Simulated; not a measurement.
**CsCuO: single run**

Launch command:

```bash
dft run input.yaml --threads 1 --pin off --max-ram 2560MiB --backend cpu --events-out ev --progress --plain --runs-dir out
```

input.yaml:

```yaml
crystal:
  lattice:
    - [2.9250883, 5.07663232, 0.0]
    - [2.9250883, -5.07663232, 0.0]
    - [0.0, 0.0, -5.04390544]
  atoms:
    - { symbol: O, position: [0.8739, 0.1261, 0.75] }
    - { symbol: O, position: [0.1261, 0.8739, 0.25] }
    - { symbol: Cu, position: [0.0, 0.0, 0.0] }
    - { symbol: Cu, position: [0.0, 0.0, 0.5] }
    - { symbol: Cs, position: [0.3285, 0.6715, 0.75] }
    - { symbol: Cs, position: [0.6715, 0.3285, 0.25] }
kpoints:
  mp_grid: { grid: [4, 4, 4], shift: [0, 0, 0] }
magnetization:
  spin_polarized: true
scf:
  occupations: { method: fermi_dirac }
hamiltonian:
  pseudopotentials: { kind: paw }
  xc: lda
  hubbard: { projectors: atomic, sites: [{ species: Cu, l: d, u_eff: 4.01 }] }
basis:
  ecutwfc: 500
  ecutrho_ratio: 4
output:
  forces: true
  stress: true
  eigenvalues: true
```

Origin of the cell: a database entry, scaled a little.

The smearing width isn't typed, so it takes its default of 0.1 eV.

Output (shortened):

```
Pseudopotentials: kind: paw
Pseudopotential: O, paw, valence charge 6, recommended cutoff 420 eV (normal), O.paw
Pseudopotential: Cu, paw, valence charge 19, recommended cutoff 420 eV (normal), Cu.paw
Pseudopotential: Cs, paw, valence charge 9, recommended cutoff 420 eV (normal), Cs.paw
Functional definition: SPW92
  exchange = slater_x
  correlation = pw_c
Crystal: 6 atoms, lattice volume = 149.800 Å³
Basis set: ecut = 500 eV, 3827 PW (Γ)
Bands: 41, of which v1, the nominal top of the filled ones, is band 34 counted from 1 (33 counted from 0)
Symmetry: 8 space group operations
Space group: Cmcm (ITA 63), of the structure as read, at distance tolerance 5.3e-5 Å
k-points: 21 of 64
[… 8 lines left out …]
Initial density: superposition of atomic densities (chi_scale 0.1, normalization cell, long waves kept (reshape's long-wave potential 0.01 eV rms))
Functional: x = slater, c = lda
SCF iter   1: F=—  HF=-25235.407053 eV  Δρ=6.91e-2  dr2=2.60e1  dr2_m=0.00e0  M=0.000 μB ∫|m|=0.000 μB
SCF iter   2: F=—  HF=-25232.521469 eV  Δρ=1.70e-2  dr2=1.72e0  dr2_m=0.00e0  M=0.000 μB ∫|m|=0.000 μB
SCF iter   3: F=—  HF=-25231.924083 eV  Δρ=1.14e-2  dr2=1.12e0  dr2_m=0.00e0  M=0.000 μB ∫|m|=0.000 μB
SCF iter   4: F=—  HF=-25229.337895 eV  Δρ=3.80e-2  dr2=2.93e0  dr2_m=6.43e-1  M=2.035 μB ∫|m|=2.035 μB  defer=4
SCF iter   5: F=—  HF=-25231.459015 eV  Δρ=2.19e-2  dr2=2.95e-1  dr2_m=5.68e-1  M=0.005 μB ∫|m|=0.187 μB  defer=6
SCF iter   6: F=—  HF=-25231.578028 eV  Δρ=1.39e-2  dr2=1.49e-1  dr2_m=2.49e-1  M=0.001 μB ∫|m|=0.136 μB  defer=14
SCF iter   7: F=—  HF=-25231.656951 eV  Δρ=1.33e-3  dr2=1.06e-2  dr2_m=6.29e-4  M=0.000 μB ∫|m|=0.023 μB  defer=14
SCF iter   8: F=—  HF=-25231.663407 eV  Δρ=3.20e-3  dr2=3.80e-2  dr2_m=0.00e0  M=0.000 μB ∫|m|=0.000 μB  defer=5
SCF iter   9: F=—  HF=-25231.693201 eV  Δρ=6.39e-3  dr2=1.44e-1  dr2_m=0.00e0  M=0.000 μB ∫|m|=0.000 μB  defer=6  recentre
SCF iter  10: F=—  HF=-25231.654820 eV  Δρ=3.73e-4  dr2=1.19e-3  dr2_m=0.00e0  M=0.000 μB ∫|m|=0.000 μB  defer=6
SCF iter  11: F=—  HF=-25231.655046 eV  Δρ=3.27e-4  dr2=5.98e-4  dr2_m=0.00e0  M=0.000 μB ∫|m|=0.000 μB  defer=3
SCF iter  12: F=—  HF=-25231.654977 eV  Δρ=1.10e-4  dr2=4.73e-5  dr2_m=0.00e0  M=0.000 μB ∫|m|=0.000 μB  defer=3
SCF iter  13: F=—  HF=-25231.654907 eV  Δρ=3.24e-5  dr2=5.08e-6  dr2_m=0.00e0  M=0.000 μB ∫|m|=0.000 μB  defer=3
SCF iter  14: F=—  HF=-25231.654908 eV  Δρ=1.75e-5  dr2=1.66e-6  dr2_m=0.00e0  M=0.000 μB ∫|m|=0.000 μB  defer=3
SCF iter  15: F=-25231.654907 eV  HF=-25231.654907 eV  Δρ=3.29e-6  dr2=4.86e-8  dr2_m=0.00e0  M=0.000 μB ∫|m|=0.000 μB
SCF 1 converged in 15 iterations: F = -25231.654907 eV  dr2 = 4.86e-8
SCF converged after 15 iterations
Magnetization: 0.0000 μB (34.0000 up, 34.0000 down)
Absolute magnetization: 0.0000 μB (∫|ρ↑−ρ↓|)
Spin contamination: 0.0000 ħ² per cell (⟨S²⟩ above its minimum at these occupations)
Per-site moments (μB) at R_I (Å): [(0.0, 0.741273), (0.0, 0.741273), (0.0, 0.741273), (0.0, 0.741273), (0.0, 1.221489), (0.0, 1.221489)]
Free energy (F): -25231.654907 eV
Harris-Foulkes:  -25231.654907 eV  (|F-HF|=3.02e-9)
Internal energy: -25231.654626 eV  (E = F + TS)
E sigma→0 (E₀):  -25231.654767 eV
Entropy (-TS):   -0.000281 eV (-0.047 meV/atom)
Fermi energy:    6.964223 eV
--- Per-component energies (eV) ---
  E_band       = -1195.732966
  E_kinetic    = 1233.578819
  E_local      = -15727.969688  (includes V_loc(G=0)·N_el)
  E_nonlocal   = 962.352612
  E_hartree    = 7037.576299
  E_xc         = -667.645866
  E_vxc        = -669.300251  (∫ρ·V_xc dr)
  E_hubbard    = 0.773645  (on-site DFT+U / exact-exchange correction)
  E_vhub       = -37.712079  (the Hubbard potential's part of the band-sum identity)
  E_paw        = -13290.886157  (= ΣΔE_a)
  E_vpaw       = -1031.859382  (= ΣTr[D̂ρ^β])
  E_aug_tail   = 0.002187  (compensation charges beyond the density's cutoff)
  E_ewald      = -4781.070753
  E_core_change = 1.634276  (= ΣΔE_core)
  E_smearing   = -0.000281  (= −TS)
  Σ components = -25231.654907   (vs F -25231.654907, Δ=0.00e0)
--- Forces (eV/Å), atoms counted from 1 ---
  atom   1  O      0.000000    -0.154422     0.000000
  atom   2  O      0.000000     0.154422     0.000000
  atom   3  Cu     0.000000     0.000000    -0.000000
  atom   4  Cu     0.000000     0.000000     0.000000
  atom   5  Cs     0.000000    -0.331794     0.000000
  atom   6  Cs     0.000000     0.331794     0.000000
  max |Σ_I F_I| component: 5.55e-17 eV/Å
--- Stress (GPa, compression-positive) ---
       -0.994105       0.000000       0.000000
        0.000000      -1.242451       0.000000
        0.000000       0.000000      -1.761507
  P = ⅓ Tr σ = -1.3327 GPa (-13.327 kbar)
Occupation matrices written to <dir>
```

Caveats: spin is on but no moment was typed.

It ran for 22 s on 1 thread of Intel(R) Xeon(R) Platinum 8259CL CPU @ 2.50GHz (Skylake/Cascade Lake), on a shared host, peak memory 0.78 GiB, from the program's own first density.
